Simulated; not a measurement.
## One structure, 3 elements: BaZn, BaCd, BaHg

Plane-wave DFT with scalar-relativistic PAW potentials, cutoff 420 eV, Γ-centred meshes chosen by cell and gap, Gaussian smearing with energies taken to zero width. Every cell was relaxed (cell and atoms) in a run of its own, within the symmetry of its start. Functional: PBE.

All members share space group Pm-3m and the same sites; only the element on one set of sites changes (Zn, Cd, Hg). Members needn't be the stable form of their composition. Energies over the elements, where given, are against the elements' standard states in the same functional (H₂, N₂, O₂ and halogens uncorrected, Hg as a solid). The first member:

Space group Pm-3m (No. 221). a = 4.100 Å, b = 4.100 Å, c = 4.100 Å, α = 90.00°, β = 90.00°, γ = 90.00°
```csv
atom,site,symmetry,x,y,z
Ba,1b,m-3m,0.5000,0.5000,0.5000
Zn,1a,m-3m,0.0000,0.0000,0.0000
```

| compound | V (Å³/atom) | a (Å) | energy over elements (eV/atom) |
| --- | --- | --- | --- |
| BaZn | 34.46 | 4.100 | -0.181 |
| BaHg | 37.17 | 4.205 | -0.551 |

Predict the member with Cd.

V (Å³/atom) 38.78, a (Å) 4.264, energy over elements (eV/atom) -0.337. Interpolating linearly in period between Zn and Hg would give 35.82 Å³/atom (7.6 % too small), with -0.366 eV/atom over the elements. Over the whole series the volume has no steady trend down the group (least for Zn); all are metallic on the mesh; binding against the elements strengthens. Hg is no larger than Cd here (37.17 against 38.78 Å³/atom), as one expects from the lanthanide contraction and relativistic shrinking of 6s.

Spin-orbit coupling is left out, which matters for the bands of heavy elements.

Run times: 7 timed runs behind this took 3.5 to 86 s of wall time each (median 11 s), on 1 to 2 threads of Arm Neoverse V1 (where recorded). Launch command of the longest: `dft run input.yaml --threads 1 --pin off --max-ram 2560MiB --backend cpu --events-out ev --progress --plain --runs-dir out`. Some hosts were shared, and the program was a development build.
